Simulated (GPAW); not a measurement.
# AlAs (F-43m) in GPAW: a series of runs

One crystal, AlAs, is run at these levels: PBE; tasks: eps q, second-harmonic response, dielectric tensor.

Everything below comes from runs of GPAW 26.7.0. Logs are shortened: lines on timing, memory, paths and dates and some standing lists are left out, and cuts for length are marked. The log counts tension as positive stress, the text compression.

**What was measured.**

A printed reference work, textbook reports, for a bulk crystal of AlAs: high-frequency dielectric constant 8.16.

The results are compared with them further down.

### 1 Starting point

Symmetry: F-43m, No. 216, cubic system. The conventional cell has a = 5.661 Å, b = 5.661 Å, c = 5.661 Å, α = 90.00°, β = 90.00°, γ = 90.00°. As (site symmetry -43m) has 4 Al at 2.45 Å as nearest neighbours. Al (site symmetry -43m) has 4 As at 2.45 Å as nearest neighbours.

### 2 Eps q, PBE

run.py

```python
import numpy as np
from ase import Atoms
from ase.dft.bandgap import bandgap
from ase.io import write
from gpaw import GPAW, PW, setup_paths
from gpaw.response.df import DielectricFunction

setup_paths.insert(0, '.')

atoms = Atoms(['As', 'Al'],
              cell=[[0.0, 2.8304, 2.8304],
                    [2.8304, 0.0, 2.8304],
                    [2.8304, 2.8304, 0.0]],
              scaled_positions=[[0.75, 0.75, 0.75],
                                [0.0, 0.0, 0.0]],
              pbc=True)

calc = GPAW(mode=PW(500),
            xc='PBE',
            kpts={'size': (7, 7, 7), 'gamma': True},
            occupations={'name': 'fermi-dirac', 'width': 0.001},
            nbands=11,
            convergence={'density': 1e-06},
            maxiter=150,
            txt='gpaw.txt')
atoms.calc = calc
energy = atoms.get_potential_energy()
calc.write('gs.gpw')
write('result.traj', atoms)
print(f'Energy: {energy:.6f} eV')
print('Fermi level:', round(calc.get_fermi_level(), 4), 'eV')
print(f'Gap: {bandgap(calc)[0]:.4f} eV, direct: {bandgap(calc, direct=True)[0]:.4f} eV')

dense = calc.fixed_density(kpts={'size': (13, 13, 13), 'gamma': True},
                           nbands=30, convergence={'bands': 24},
                           update_fermi_level=True, txt='dense.txt')
dense.write('dense.gpw', mode='all')

df = DielectricFunction('dense.gpw', frequencies=np.array([0.0]), hilbert=False, eta=0.001,
                        ecut=50, nbands=24, txt='df.txt')
for q_c in [[0.0769230769, 0.0769230769, 0.0769230769], [0.1538461538, 0.1538461538, 0.1538461538], [0.2307692308, 0.2307692308, 0.2307692308], [0.3076923077, 0.3076923077, 0.3076923077], [0.4615384615, 0.4615384615, 0.4615384615], [0.6923076923, 0.6923076923, 0.6923076923], [0.9230769231, 0.9230769231, 0.9230769231], [0.0769230769, 0.0769230769, 0.0], [0.1538461538, 0.1538461538, 0.0], [0.2307692308, 0.2307692308, 0.0], [0.3076923077, 0.3076923077, 0.0], [0.4615384615, 0.4615384615, 0.0], [0.6923076923, 0.6923076923, 0.0], [0.9230769231, 0.9230769231, 0.0]]:
    e0, e = df.get_dielectric_function(xc='ALDA', q_c=q_c, filename=None)
    q = np.linalg.norm(2 * np.pi * np.array(q_c) @ atoms.cell.reciprocal())
    print(q_c, f'|q| = {q:.4f} 1/A: eps {e0[0].real:.4f} without, {e[0].real:.4f} with local fields')
```

Potentials or basis: PAW data sets generated in the run's folder for this functional, pw.

Run with:

```bash
> gpaw-setup -f PBE Al As
> OMP_NUM_THREADS=1 python run.py
```

gpaw.txt:

```text
__  _  _
 | _ |_)|_||  |
 |__||  | ||/\| - 26.7.0

Input parameters:
  mode=PW(ecut=500.0),
  convergence={'density': 1e-06},
  kpts=MonkhorstPack(size=(7, 7, 7), gamma=True),
  maxiter=150,
  nbands=11,
  occupations=Occupations(name='fermi-dirac', width=0.001),
  xc=XC(name='PBE')

Diagonalizing LCAO Hamiltonian
Converting LCAO to pw mode

                    As

       Al

Atoms  # Å, Bohr magnetons
|   | symbol |        x |        y |        z |    initial magnetic moments |
|---|--------|----------|----------|----------|-----------------------------|
| 0 |     As | 4.245600 | 4.245600 | 4.245600 | ( 0.0000,  0.0000,  0.0000) |
| 1 |     Al | 0.000000 | 0.000000 | 0.000000 | ( 0.0000,  0.0000,  0.0000) |

Unit cell  # Å
| periodic |        x |        y |        z |  lengths |    angles |
|----------|----------|----------|----------|----------|-----------|
|      yes | 0.000000 | 2.830400 | 2.830400 | 4.002790 | 60.000000 |
|      yes | 2.830400 | 0.000000 | 2.830400 | 4.002790 | 60.000000 |
|      yes | 2.830400 | 2.830400 | 0.000000 | 4.002790 | 60.000000 |

Number of symmetries: 24
Symmetry operations  # r_c * U_cc + t_c -> r_c
|    | kind |            matrix            |
|----|------|------------------------------|
|  0 |  E   |  1, 0, 0,  0, 1, 0,  0, 0, 1 |
|  1 |  σ   |  1, 0, 0,  0, 0, 1,  0, 1, 0 |
|  2 |  σ   |  1, 0,-1,  0, 1,-1,  0, 0,-1 |
|  3 |  C3  |  1, 0,-1,  0, 0,-1,  0, 1,-1 |
|  4 |  C3  |  1,-1, 0,  0,-1, 1,  0,-1, 0 |
|  5 |  σ   |  1,-1, 0,  0,-1, 0,  0,-1, 1 |
|  6 |  σ   |  0, 1, 0,  1, 0, 0,  0, 0, 1 |
|  7 |  C3  |  0, 1, 0,  0, 0, 1,  1, 0, 0 |
|  8 |  C2  |  0, 1,-1,  1, 0,-1,  0, 0,-1 |
|  9 |  S4  |  0, 1,-1,  0, 0,-1,  1, 0,-1 |
| 10 |  C3  |  0, 0, 1,  1, 0, 0,  0, 1, 0 |
| 11 |  σ   |  0, 0, 1,  0, 1, 0,  1, 0, 0 |
| 12 |  S4  |  0, 0,-1,  1, 0,-1,  0, 1,-1 |
| 13 |  C3  |  0, 0,-1,  0, 1,-1,  1, 0,-1 |
| 14 |  S4  |  0,-1, 1,  1,-1, 0,  0,-1, 0 |
| 15 |  C2  |  0,-1, 1,  0,-1, 0,  1,-1, 0 |
| 16 |  C3  |  0,-1, 0,  1,-1, 0,  0,-1, 1 |
| 17 |  S4  |  0,-1, 0,  0,-1, 1,  1,-1, 0 |
| 18 |  S4  | -1, 1, 0, -1, 0, 1, -1, 0, 0 |
| 19 |  C3  | -1, 1, 0, -1, 0, 0, -1, 0, 1 |
| 20 |  C3  | -1, 0, 1, -1, 1, 0, -1, 0, 0 |
| 21 |  S4  | -1, 0, 1, -1, 0, 0, -1, 1, 0 |
| 22 |  σ   | -1, 0, 0, -1, 1, 0, -1, 0, 1 |
| 23 |  C2  | -1, 0, 0, -1, 0, 1, -1, 1, 0 |

BZ-sampling:
  Number of BZ points: 343
  Number of IBZ points: 20

  Monkhorst-Pack size: [7, 7, 7]
  Monkhorst-Pack shift: [0, 0, 0]

K-points  # in reciprocal-cell coordinates
|     |                                coordinates |     weight |
|-----|--------------------------------------------|------------|
|   0 | (  0.00000000,   0.00000000,   0.00000000) | 0.00291545 |
|   1 | (  0.14285714,   0.14285714,   0.00000000) | 0.01749271 |
|   2 | (  0.14285714,   0.14285714,   0.14285714) | 0.02332362 |
|   3 | (  0.28571429,   0.14285714,   0.14285714) | 0.03498542 |
|   4 | (  0.28571429,   0.28571429,   0.00000000) | 0.01749271 |
|   5 | (  0.28571429,   0.28571429,   0.14285714) | 0.06997085 |
|   6 | (  0.28571429,   0.28571429,   0.28571429) | 0.02332362 |
|   7 | (  0.42857143,  -0.28571429,  -0.28571429) | 0.03498542 |
|   8 | (  0.42857143,   0.28571429,  -0.42857143) | 0.13994169 |
|   9 | (  0.42857143,   0.28571429,  -0.28571429) | 0.06997085 |
| ... |                                            |            |
|  19 | (  0.42857143,   0.42857143,   0.42857143) | 0.02332362 |

Plane wave coefficients: 1173
Cutoff: 500.0 eV

Spin-components: 1 (collinear spins)
Bands:           11
Projectors:      10
Spin-degeneracy: 2
Datatype:        complex128

Density:
  Valence electrons: 8.0
  Components: 1
  Grid points: [21 21 21]
  Charge: 0.0  # |e|

Potential:
  Grid points: [21 21 21]

species:
  As:
    name:    Arsenic
    Z:       33.0
    valence: 5
    core:    28
    charge:  0.0  # [|e|]
    compensation charges:
      type: gauss
      rc: 0.33  # [Å]
      lmax: 2
    cutoffs:
      filter: 1.87  # [Å]
      core: 2.96  # [Å]
    projectors
    | kind |    occ | energy [eV] | rcut [Å] |
    |------|--------|-------------|----------|
    |   4s |  2.000 |     -14.486 |    1.058 |
    |   4p |  3.000 |      -5.196 |    1.058 |
    |    s |        |      12.725 |    1.058 |
    |    p |        |      22.016 |    1.058 |
    |    d |        |       0.000 |    1.058 |

    Using partial waves for As as LCAO basis

  Al:
    name:    Aluminium
    Z:       13.0
    valence: 3
    core:    10
    charge:  0.0  # [|e|]
    compensation charges:
      type: gauss
      rc: 0.34  # [Å]
      lmax: 2
    cutoffs:
      filter: 1.91  # [Å]
      core: 2.36  # [Å]
    projectors
    | kind |    occ | energy [eV] | rcut [Å] |
    |------|--------|-------------|----------|
    |   3s |  2.000 |      -7.753 |    1.085 |
    |   3p |  1.000 |      -2.712 |    1.085 |
    |    s |        |      19.459 |    1.085 |
    |    p |        |      24.499 |    1.085 |
    |    d |        |       0.000 |    1.085 |

    Using partial waves for Al as LCAO basis

Reference energy: -68106.397890  # eV

eigensolver:
  PPCG
  Converge bands: occupied
  niter=2

density mixing:
  MSR1-Mixer
  Pratt-step length: 0.05
  Maximum mixing coefficient: 0.75
  Old densities: 10
  SVD Regularization: 0.005
  Good broyden scale: 1.0
  Trust region scale: 1.0
  Backstep threshold: 4.0
  History deletion threshold: 6.0
  Fourier metric: weight=20.0, sigma=0.015

occupation numbers:
  Fermi-Dirac:
    width: 0.0010  # eV

poisson solver:
  ecut: 4000.0  # eV

xc functional:
  name: PBE with 2 nearest neighbor stencil

convergence criteria:
- Maximum integral of absolute [dens]ity change: 1e-06 electrons / valence electron
- Maximum [total energy] change in last 3 cyles: 0.0005 eV / valence electron
- Maximum integral of absolute [eigenst]ate change: 4e-08 eV^2 / valence electron
maximum number of iterations: 150

SCF iterations
|iter     | |      energy | eigst |  dens |
|---------|-|-------------|-------|-------|
|iter:   1| |   -9.473829 | -0.44 |       |
|iter:   2| |   -9.449575 | -2.66 | -0.83 |
|iter:   3| |   -9.346015 | -2.06 | -0.86 |
|iter:   4| |   -9.347089 | -3.49 | -1.47 |
|iter:   5| |   -9.347250c| -4.56 | -2.02 |
|iter:   6| |   -9.347261c| -6.14 | -2.83 |
|iter:   7| |   -9.347262c| -7.70c| -3.75 |
|iter:   8| |   -9.347262c| -8.55c| -4.17 |
|iter:   9| |   -9.347262c| -9.12c| -5.26 |
|iter:  10| |   -9.347262c| -9.43c| -5.71 |
|iter:  11| |   -9.347262c|-10.66c| -6.83c|

Converged in 11 steps
Energy contributions relative to reference atoms: (reference = -68106.397890)

Energy contributions:
  Kinetic:          19.518920
  Coulomb:         -17.294203
  Zero:             -0.014463
  External:          0.000000
  Xc:              -11.557516
  Entropy:          -0.000000
  Spinorbit:         0.000000
  ----------------------------
  Free energy:      -9.347262
  Extrapolated:     -9.347262

dipole moment: (-6.366480, -6.366480, -6.366480)  # |e|*Ang

Fermi level: 5.091
Eigenvalues  # (at kpt = [0.000, 0.000, 0.000])
| band index |      eig [eV] | occ [0-2] |
|------------|---------------|-----------|
|          0 |        -7.550 |     2.000 |
|          1 |         4.311 |     2.000 |
|          2 |         4.311 |     2.000 |
|          3 |         4.311 |     2.000 |
|          4 |         6.375 |     0.000 |
|          5 |         8.603 |     0.000 |
|          6 |         8.603 |     0.000 |
|          7 |         8.603 |     0.000 |
|          8 |        13.222 |     0.000 |
|          9 |        13.347 |     0.000 |
|         10 |        13.347 |     0.000 |

Gap: 1.542 eV
Transition (v -> c):
  (s=0, k=0, n=3, [0.00, 0.00, 0.00]) -> (s=0, k=16, n=4, [0.43, 0.43, 0.00])
Direct/indirect transitions are different
Direct gap: 2.064 eV
Transition at: (s=0, k=0, n=3, [0.00, 0.00, 0.00])
# Writing to gs.gpw (mode='')
```

Wall time 3.3 min (1 thread of Intel Xeon Platinum 8488C (Sapphire Rapids), shared host); peak memory 0.51 GiB.

Results:

```
Free energy            : -9.3473 eV
Band gap on the k mesh : 1.54 eV, indirect (least direct gap 2.06 eV)
```

Caveat: an odd mesh through Γ misses points on the zone boundary, where band edges often lie.

### 3 Second-harmonic response, PBE

run.py

```python
import numpy as np
from ase import Atoms
from ase.dft.bandgap import bandgap
from ase.io import write
from gpaw import GPAW, PW, setup_paths
from gpaw.nlopt.matrixel import make_nlodata
from gpaw.nlopt.shg import get_shg
from gpaw.nlopt.shift import get_shift

setup_paths.insert(0, '.')

atoms = Atoms(['As', 'Al'],
              cell=[[0.0, 2.8304, 2.8304],
                    [2.8304, 0.0, 2.8304],
                    [2.8304, 2.8304, 0.0]],
              scaled_positions=[[0.75, 0.75, 0.75],
                                [0.0, 0.0, 0.0]],
              pbc=True)

calc = GPAW(mode=PW(500),
            xc='PBE',
            kpts={'size': (7, 7, 7), 'gamma': True},
            occupations={'name': 'fermi-dirac', 'width': 0.05},
            nbands=11,
            convergence={'density': 1e-06},
            maxiter=80,
            txt='gpaw.txt')
atoms.calc = calc
energy = atoms.get_potential_energy()
calc.write('gs.gpw')
write('result.traj', atoms)
print(f'Energy: {energy:.6f} eV')
print('Fermi level:', round(calc.get_fermi_level(), 4), 'eV')
print(f'Gap: {bandgap(calc)[0]:.4f} eV, direct: {bandgap(calc, direct=True)[0]:.4f} eV')

dense = calc.fixed_density(kpts={'size': (16, 16, 16), 'gamma': True},
                           nbands=16, convergence={'bands': 10},
                           symmetry={'point_group': False}, txt='dense.txt')
dense.write('dense.gpw', mode='all')

nlodata = make_nlodata('dense.gpw', nf=10)
freqs = np.linspace(0, 7, 141)
shg, shift = [freqs], [freqs]
for pol in ['xyz']:
    chi = get_shg(nlodata, freqs=freqs, eta=0.02, pol=pol, gauge='vg', out_name=f'shg_{pol}.npy')[1] * 1e12  # pm/V
    sigma = get_shift(nlodata, freqs=freqs, eta=0.02, pol=pol, out_name=f'shift_{pol}.npy')[1] * 1e6  # uA/V^2
    shg += [chi.real, chi.imag]
    shift += [sigma.real]
    print(f'chi(2) {pol} at zero frequency: {chi[0].real:.3f} pm/V')
np.savetxt('shg.dat', np.array(shg).T, fmt='%.3f')
np.savetxt('shift.dat', np.array(shift).T, fmt='%.3f')
```

Potentials or basis: PAW data sets generated in the run's folder for this functional, pw.

Run with:

```bash
> gpaw-setup -f PBE Al As
> OMP_NUM_THREADS=1 python run.py
```

gpaw.txt:

```text
__  _  _
 | _ |_)|_||  |
 |__||  | ||/\| - 26.7.0

Input parameters:
  mode=PW(ecut=500.0),
  convergence={'density': 1e-06},
  kpts=MonkhorstPack(size=(7, 7, 7), gamma=True),
  maxiter=80,
  nbands=11,
  occupations=Occupations(name='fermi-dirac', width=0.05),
  xc=XC(name='PBE')

Diagonalizing LCAO Hamiltonian
Converting LCAO to pw mode

                    As

       Al

Atoms  # Å, Bohr magnetons
|   | symbol |        x |        y |        z |    initial magnetic moments |
|---|--------|----------|----------|----------|-----------------------------|
| 0 |     As | 4.245600 | 4.245600 | 4.245600 | ( 0.0000,  0.0000,  0.0000) |
| 1 |     Al | 0.000000 | 0.000000 | 0.000000 | ( 0.0000,  0.0000,  0.0000) |

Unit cell  # Å
| periodic |        x |        y |        z |  lengths |    angles |
|----------|----------|----------|----------|----------|-----------|
|      yes | 0.000000 | 2.830400 | 2.830400 | 4.002790 | 60.000000 |
|      yes | 2.830400 | 0.000000 | 2.830400 | 4.002790 | 60.000000 |
|      yes | 2.830400 | 2.830400 | 0.000000 | 4.002790 | 60.000000 |

Number of symmetries: 24
Symmetry operations  # r_c * U_cc + t_c -> r_c
|    | kind |            matrix            |
|----|------|------------------------------|
|  0 |  E   |  1, 0, 0,  0, 1, 0,  0, 0, 1 |
|  1 |  σ   |  1, 0, 0,  0, 0, 1,  0, 1, 0 |
|  2 |  σ   |  1, 0,-1,  0, 1,-1,  0, 0,-1 |
|  3 |  C3  |  1, 0,-1,  0, 0,-1,  0, 1,-1 |
|  4 |  C3  |  1,-1, 0,  0,-1, 1,  0,-1, 0 |
|  5 |  σ   |  1,-1, 0,  0,-1, 0,  0,-1, 1 |
|  6 |  σ   |  0, 1, 0,  1, 0, 0,  0, 0, 1 |
|  7 |  C3  |  0, 1, 0,  0, 0, 1,  1, 0, 0 |
|  8 |  C2  |  0, 1,-1,  1, 0,-1,  0, 0,-1 |
|  9 |  S4  |  0, 1,-1,  0, 0,-1,  1, 0,-1 |
| 10 |  C3  |  0, 0, 1,  1, 0, 0,  0, 1, 0 |
| 11 |  σ   |  0, 0, 1,  0, 1, 0,  1, 0, 0 |
| 12 |  S4  |  0, 0,-1,  1, 0,-1,  0, 1,-1 |
| 13 |  C3  |  0, 0,-1,  0, 1,-1,  1, 0,-1 |
| 14 |  S4  |  0,-1, 1,  1,-1, 0,  0,-1, 0 |
| 15 |  C2  |  0,-1, 1,  0,-1, 0,  1,-1, 0 |
| 16 |  C3  |  0,-1, 0,  1,-1, 0,  0,-1, 1 |
| 17 |  S4  |  0,-1, 0,  0,-1, 1,  1,-1, 0 |
| 18 |  S4  | -1, 1, 0, -1, 0, 1, -1, 0, 0 |
| 19 |  C3  | -1, 1, 0, -1, 0, 0, -1, 0, 1 |
| 20 |  C3  | -1, 0, 1, -1, 1, 0, -1, 0, 0 |
| 21 |  S4  | -1, 0, 1, -1, 0, 0, -1, 1, 0 |
| 22 |  σ   | -1, 0, 0, -1, 1, 0, -1, 0, 1 |
| 23 |  C2  | -1, 0, 0, -1, 0, 1, -1, 1, 0 |

BZ-sampling:
  Number of BZ points: 343
  Number of IBZ points: 20

  Monkhorst-Pack size: [7, 7, 7]
  Monkhorst-Pack shift: [0, 0, 0]

K-points  # in reciprocal-cell coordinates
|     |                                coordinates |     weight |
[... 58 lines left out ...]
    name:    Aluminium
    Z:       13.0
    valence: 3
    core:    10
    charge:  0.0  # [|e|]
    compensation charges:
      type: gauss
      rc: 0.34  # [Å]
      lmax: 2
    cutoffs:
      filter: 1.91  # [Å]
      core: 2.36  # [Å]
    projectors
    | kind |    occ | energy [eV] | rcut [Å] |
    |------|--------|-------------|----------|
    |   3s |  2.000 |      -7.753 |    1.085 |
    |   3p |  1.000 |      -2.712 |    1.085 |
    |    s |        |      19.459 |    1.085 |
    |    p |        |      24.499 |    1.085 |
    |    d |        |       0.000 |    1.085 |

    Using partial waves for Al as LCAO basis

Reference energy: -68106.397890  # eV

eigensolver:
  PPCG
  Converge bands: occupied
  niter=2

density mixing:
  MSR1-Mixer
  Pratt-step length: 0.05
  Maximum mixing coefficient: 0.75
  Old densities: 10
  SVD Regularization: 0.005
  Good broyden scale: 1.0
  Trust region scale: 1.0
  Backstep threshold: 4.0
  History deletion threshold: 6.0
  Fourier metric: weight=20.0, sigma=0.015

occupation numbers:
  Fermi-Dirac:
    width: 0.0500  # eV

poisson solver:
  ecut: 4000.0  # eV

xc functional:
  name: PBE with 2 nearest neighbor stencil

convergence criteria:
- Maximum integral of absolute [dens]ity change: 1e-06 electrons / valence electron
- Maximum [total energy] change in last 3 cyles: 0.0005 eV / valence electron
- Maximum integral of absolute [eigenst]ate change: 4e-08 eV^2 / valence electron
maximum number of iterations: 80

SCF iterations
|iter     | |      energy | eigst |  dens |
|---------|-|-------------|-------|-------|
|iter:   1| |   -9.473829 | -0.44 |       |
|iter:   2| |   -9.449575 | -2.66 | -0.83 |
|iter:   3| |   -9.346015 | -2.06 | -0.86 |
|iter:   4| |   -9.347089 | -3.49 | -1.47 |
|iter:   5| |   -9.347250c| -4.56 | -2.02 |
|iter:   6| |   -9.347261c| -6.14 | -2.83 |
|iter:   7| |   -9.347262c| -7.70c| -3.75 |
|iter:   8| |   -9.347262c| -8.55c| -4.17 |
|iter:   9| |   -9.347262c| -9.12c| -5.26 |
|iter:  10| |   -9.347262c| -9.43c| -5.71 |
|iter:  11| |   -9.347262c|-10.66c| -6.83c|

Converged in 11 steps
Energy contributions relative to reference atoms: (reference = -68106.397890)

Energy contributions:
  Kinetic:          19.518920
  Coulomb:         -17.294203
  Zero:             -0.014463
  External:          0.000000
  Xc:              -11.557516
  Entropy:          -0.000000
  Spinorbit:         0.000000
  ----------------------------
  Free energy:      -9.347262
  Extrapolated:     -9.347262

dipole moment: (-6.366480, -6.366480, -6.366480)  # |e|*Ang

Fermi level: 5.067
Eigenvalues  # (at kpt = [0.000, 0.000, 0.000])
| band index |      eig [eV] | occ [0-2] |
|------------|---------------|-----------|
|          0 |        -7.550 |     2.000 |
|          1 |         4.311 |     2.000 |
|          2 |         4.311 |     2.000 |
|          3 |         4.311 |     2.000 |
|          4 |         6.375 |     0.000 |
|          5 |         8.603 |     0.000 |
|          6 |         8.603 |     0.000 |
|          7 |         8.603 |     0.000 |
|          8 |        13.222 |     0.000 |
|          9 |        13.347 |     0.000 |
|         10 |        13.347 |     0.000 |

Gap: 1.542 eV
Transition (v -> c):
  (s=0, k=0, n=3, [0.00, 0.00, 0.00]) -> (s=0, k=16, n=4, [0.43, 0.43, 0.00])
Direct/indirect transitions are different
Direct gap: 2.064 eV
Transition at: (s=0, k=0, n=3, [0.00, 0.00, 0.00])
# Writing to gs.gpw (mode='')
```

stdout:

```text
Energy: -9.347262 eV
Fermi level: 5.0671 eV
Gap: 1.5418 eV, direct: 2.0637 eV
Calculating momentum matrix elements for spin channel 0.

Calculation in the vg gauge for element xyz.

Calculation for element xyz.

chi(2) xyz at zero frequency: -69.175 pm/V
```

Wall time 7.5 min (1 thread of Intel Xeon Platinum 8488C (Sapphire Rapids), shared host); peak memory 1.5 GiB.

These settings aren't checked as converged: the numbers below hold their error.

Results:

```yaml
Free_energy: -9.3473 eV
Band_gap_on_the_k_mesh: 1.54 eV, indirect (least direct gap 2.06 eV)
```

Caveat: independent particles: no local fields, no excitons, no shift of the gap; the long-wavelength limit can be off by a per cent or two.

(Continued in part 2 of 2.)
